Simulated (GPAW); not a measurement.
Cl:

```
Cl
1.0
     3.14500   -2.25000    0.00000
     3.14500    2.25000    0.00000
     0.00000    0.00000    8.21000
Cl
4
Direct
  0.37000 0.63000 0.40000
  0.13000 0.87000 0.90000
  0.63000 0.37000 0.60000
  0.87000 0.13000 0.10000
```

* Program: GPAW 26.7.0
* Task: relaxation of cell and atoms
* Functional: PBE
* Dispersion: D3(BJ)
* Potentials or basis: GPAW PAW data sets (gpaw-data 1.2.1)
* Cutoff: 600 eV
* Basis: pw
* k mesh: 5 × 5 × 3
* Occupations: fermi-dirac, width 0.05 eV
* Spin: no spin polarisation

At the start: pressure -0.4 GPa; volume 29.05 Å³/atom.

Problem. Where does the relaxation end?

Solution. Over 14 steps the energy falls by 11.5 meV/atom and the volume is 26.27 Å³/atom (-9.6 %); space group Cmce (No. 64, to 0.05 Å).

The path:
```csv
step,energy change (eV),largest force (eV/Å),pressure (GPa),volume (Å³)
1,0.0000,0.1460,-0.37,116.19
2,-0.0015,0.1153,-0.45,116.11
3,-0.0088,0.1724,-0.89,115.17
4,-0.0143,0.2638,-1.06,114.07
5,-0.0245,0.3564,-1.11,111.17
6,-0.0309,0.2821,-0.79,109.54
7,-0.0366,0.0632,-0.17,108.63
8,-0.0372,0.0448,-0.06,108.76
9,-0.0375,0.0529,-0.03,108.73
10,-0.0396,0.1368,0.17,108.29
11,-0.0420,0.1927,0.32,107.39
12,-0.0444,0.1783,0.40,105.88
13,-0.0456,0.0886,0.28,105.19
14,-0.0461,0.0167,0.12,105.06
```

Final structure:
```cif
data_structure
_symmetry_space_group_name_H-M 'P 1'
_symmetry_Int_Tables_number 1
_cell_length_a 3.8212
_cell_length_b 3.8212
_cell_length_c 7.8551
_cell_angle_alpha 89.999
_cell_angle_beta 90.001
_cell_angle_gamma 66.352
_cell_volume 105.06
loop_
_atom_site_label
_atom_site_type_symbol
_atom_site_fract_x
_atom_site_fract_y
_atom_site_fract_z
_atom_site_occupancy
Cl1 Cl 0.36781 0.63219 0.39107 1
Cl2 Cl 0.13220 0.86780 0.89111 1
Cl3 Cl 0.63219 0.36781 0.60893 1
Cl4 Cl 0.86780 0.13220 0.10889 1
```

Caveat: the real-space grid changes only in steps as the cell moves.

Timing: the PBE+D3(BJ) cell relaxation behind this (4 atoms in its input) took 5.4 min (wall time) on one thread of Intel Xeon Platinum 8488C (Sapphire Rapids). The host was shared, so the time is rough.
